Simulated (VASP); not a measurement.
BaSn5:

```
CELL_PARAMETERS angstrom
5.38735 0.00000 0.00000
-2.69367 4.66558 0.00000
0.00000 0.00000 7.31306
ATOMIC_POSITIONS crystal
Ba 0.00000 0.00000 0.50000
Sn 0.66667 0.33333 0.79599
Sn 0.00000 0.00000 0.00000
Sn 0.66667 0.33333 0.20401
Sn 0.33333 0.66667 0.20401
Sn 0.33333 0.66667 0.79599
```

The cell is a database's computed one.

- Program: VASP 6.6.1
- Task: relaxation of cell and atoms
- Functional: PBEsol
- Potentials or basis: VASP PAW PBE potentials, release 64 (Ba_sv, Sn_d)
- Cutoff: 600 eV
- k mesh: 9 × 9 × 5
- Occupations: methfessel-paxton, width 0.1 eV
- Spin: no spin polarisation

At the start: pressure -1.7 GPa; volume 30.64 Å³/atom.

Question: Where does the relaxation end?

Answer: Over 9 steps the energy falls by 9.8 meV/atom and the volume is 29.17 Å³/atom (-4.8 %); space group P6/mmm (No. 191, to 0.05 Å).

Step by step:
```csv
step,energy change (eV),largest force (eV/Å),pressure (GPa),volume (Å³)
1,0.0000,0.0553,-1.74,183.81
2,-0.0419,0.1943,0.44,175.08
3,-0.0440,0.1448,0.03,176.57
4,-0.0486,0.1266,0.02,176.25
5,-0.0570,0.0719,0.02,175.29
6,-0.0464,0.0380,0.12,173.32
7,-0.0578,0.0533,0.05,174.87
8,-0.0581,0.0377,-0.12,175.15
9,-0.0586,0.0030,-0.03,175.02
```

Final structure:
```
Ba Sn
1.0
     5.34771    0.00000    0.00000
    -2.67385    4.63125    0.00000
     0.00000    0.00000    7.06688
Ba Sn
1 5
Cartesian
  0.0000 0.0000 3.5334
  2.6739 1.5437 5.5895
  0.0000 0.0000 0.0000
  2.6739 1.5437 1.4774
  0.0000 3.0875 1.4774
  0.0000 3.0875 5.5895
```

Caveat: the PAW data sets were made with another functional, which shifts forces and pressure a little.

Run time: the PBEsol cell relaxation behind this (6 atoms in its input) took 20 min (wall time) on 2 MPI ranks of Intel Xeon Platinum 8259CL (Skylake/Cascade Lake). Command: `mpirun -np 2 vasp_std > vasp.out`. The host was shared with other jobs.
